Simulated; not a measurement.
**Ta2H: one contact scaled**

The task here is to estimate one member of a computed series from the others.

Computed with an electronic-structure code (DFT PBEsol, with the methods named in each step, unless a step's input says otherwise).

1 further run of the same task is left out (it didn't finish). Runs told in other sessions of the task aren't counted.

## The system as given

Symmetry: C222, No. 21, orthorhombic system. Conventional cell: a = 3.441 Å, b = 4.743 Å, c = 4.759 Å, α = 90.00°, β = 90.00°, γ = 90.00°. Ta (site symmetry 2) is surrounded by 2 H at 1.93 Å. H (site symmetry 222) has 4 Ta at 1.93 Å in its first shell of neighbours.

As a file:

```cif
data_structure
_symmetry_space_group_name_H-M 'C222'
_symmetry_Int_Tables_number 21
_cell_length_a 3.4410
_cell_length_b 4.7429
_cell_length_c 4.7586
_cell_angle_alpha 90.000
_cell_angle_beta 90.000
_cell_angle_gamma 90.000
_cell_volume 77.66
loop_
_atom_site_label
_atom_site_type_symbol
_atom_site_symmetry_multiplicity
_atom_site_Wyckoff_symbol
_atom_site_fract_x
_atom_site_fract_y
_atom_site_fract_z
_atom_site_occupancy
Ta1 Ta 4 k 0.25000 0.25000 0.26457 1
H1 H 2 a 0.00000 0.00000 0.00000 1
```

The file gives the conventional cell by its symmetry; the runs use the cell typed in the input.

Atoms are numbered in the order of the input: Ta1, Ta2, H3.

Set-up of the first run:

input.yaml

```yaml
crystal:
  lattice:
    - [1.7204951073, -2.3714690318, 0.0]
    - [1.7204951073, 2.3714690318, 0.0]
    - [0.0, 0.0, 4.75856939]
  atoms:
    - { symbol: Ta, position: [0.0, 0.5, 0.26456977] }
    - { symbol: Ta, position: [0.5, 0.0, 0.73543023] }
    - { symbol: H, position: [0.0, 0.0, 0.0] }
kpoints:
  mp_grid: { grid: [10, 10, 6] }
scf:
  occupations: { method: fermi_dirac, width: 0.05 }
hamiltonian:
  xc: pbesol
  pseudopotentials: { kind: all_electron, lapw: { basis_error: 0.001 } }
output:
  forces: true
  stress: true
  eigenvalues: true
  populations: true
```

Launch:

```sh
dft run input.yaml --threads 1 --pin off --max-ram 3072MiB --backend cpu --events-out ev --progress --plain --runs-dir out
```

Among the steps run: The bond as given, LAPW; Shortest bond scaled by 1, crystal datasets; Shortest bond scaled by 1.12, LAPW; Shortest bond scaled by 0.95, LAPW; Shortest bond scaled by 0.75, LAPW; Shortest bond scaled by 0.7, LAPW.

One table of the session follows, with a row left open; its other results are not shown here.

| method | length (Å) | F from the given length (eV/cell) | force along the bond (eV/Å) | pressure (GPa) | largest force (eV/Å) |
| --- | --- | --- | --- | --- | --- |
| LAPW | 1.352 | 2.628 | 13.458 | 13.09 | 13.999 |
| LAPW | 1.449 | 1.557 | 8.975 | 6.60 | 9.420 |
| LAPW | 1.835 | 0.035 | 0.767 | -4.08 | 0.869 |
| LAPW | 1.932 | 0.000 | 0.006 | -4.23 | 0.019 |
| LAPW | 2.163 | 0.131 | -0.994 | -2.42 | 1.298 |
| PAW | 1.352 | 2.649 | 13.595 | 13.45 | 14.136 |
| PAW | 1.449 | 1.567 | 9.057 | 6.82 | 9.502 |
| PAW | 1.835 | 0.035 | 0.771 | -4.05 | 0.874 |
| PAW | 1.932 | ? | ? | ? | ? |
| PAW | 2.163 | 0.131 | -0.998 | -2.37 | 1.302 |
| PAW (level accurate) | 1.352 | – | 13.482 | 13.18 | 14.024 |
| crystal datasets | 1.932 | – | 0.006 | -4.23 | 0.019 |

Estimate the missing values for PAW, 1.932.

As computed: F from the given length (eV/cell): 0.000; force along the bond (eV/Å): 0.006; pressure (GPa): -4.20; largest force (eV/Å): 0.020.

Caveats from the session: Warnings in the runs' records: crystal datasets made, gradients without spin orbit.

Timing: 12 timed runs behind this (inputs of 3 atoms) took 4.2 s to 8.4 min of wall time each (median 62 s), on one thread of Intel Xeon 6975P-C (Granite Rapids). The hosts were shared with other jobs. The program was a development build.
